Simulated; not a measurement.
Deforming InTe

```yaml
crystal:
  lattice:
    - [3.61000, 0.00000, 0.00000]
    - [0.00000, 3.61000, 0.00000]
    - [0.00000, 0.00000, 3.61000]
  atoms:
    - { symbol: In, position: [0.00000, 0.00000, 0.00000] }
    - { symbol: Te, position: [0.50000, 0.50000, 0.50000] }
```

Atom numbers follow the list: In1, Te2.

The geometry is COD entry 1537671, unchecked; take it as a test cell.

Spin–orbit coupling is left out, though it moves levels of the heavy atoms by tenths of an eV or more.

These are results of DFT, PBE, all-electron LAPW, scalar-relativistic, not measurements.

The runs use a Γ-centred 10×10×10 k mesh, Fermi–Dirac smearing of 0.05 eV, basis error target 1 meV/atom, no spin polarisation.

The unchanged cell is at 14.01 GPa, so energy changes include a term −P ΔV where the volume moves.

In a metal, stresses and small energies carry noise from the k mesh.

x, y and z are the Cartesian axes of the cell as listed; fractional coordinates follow a strain, and an engineering shear is twice the off-diagonal strain component.

Problem. With this change (x and y strained by -3 %, z held), what becomes of the energy and stress?

Solution. Energy change +150 meV/atom; stress change (xx, yy, zz, yz, xz, xy) 6.90, 6.90, 6.21, 0.00, 0.00, 0.00 GPa, compression positive.

Problem. With this change (z strained by +3 % at fixed volume), what becomes of the energy and stress?

Solution. Energy change +2 meV/atom; stress change (xx, yy, zz, yz, xz, xy) 0.33, 0.33, -0.73, 0.00, 0.00, 0.00 GPa, compression positive.

Problem. With this change (atom 1 (In) moved by (0.1414, 0.1414, 0.0000) Å), what becomes of the energy and stress and forces?

Solution. Energy change +24 meV/atom; stress change (xx, yy, zz, yz, xz, xy) 0.74, 0.74, 1.32, 0.00, 0.00, 0.86 GPa, compression positive; change of the force on In1 (-0.360, -0.360, 0.000) eV/Å.

Problem. What force constant does this one finite step give for In1 along its displacement (all its periodic images move with it)?

Solution. k = −ΔF·u/|u|² = 2.54 eV/Å², so the force pulls the atom back.

Run times: 4 timed runs behind this (inputs of 2 atoms) took 24 to 82 s of wall time each, on one thread of Arm Neoverse V1 (where recorded). Some hosts were shared with other jobs. The program was a development build.
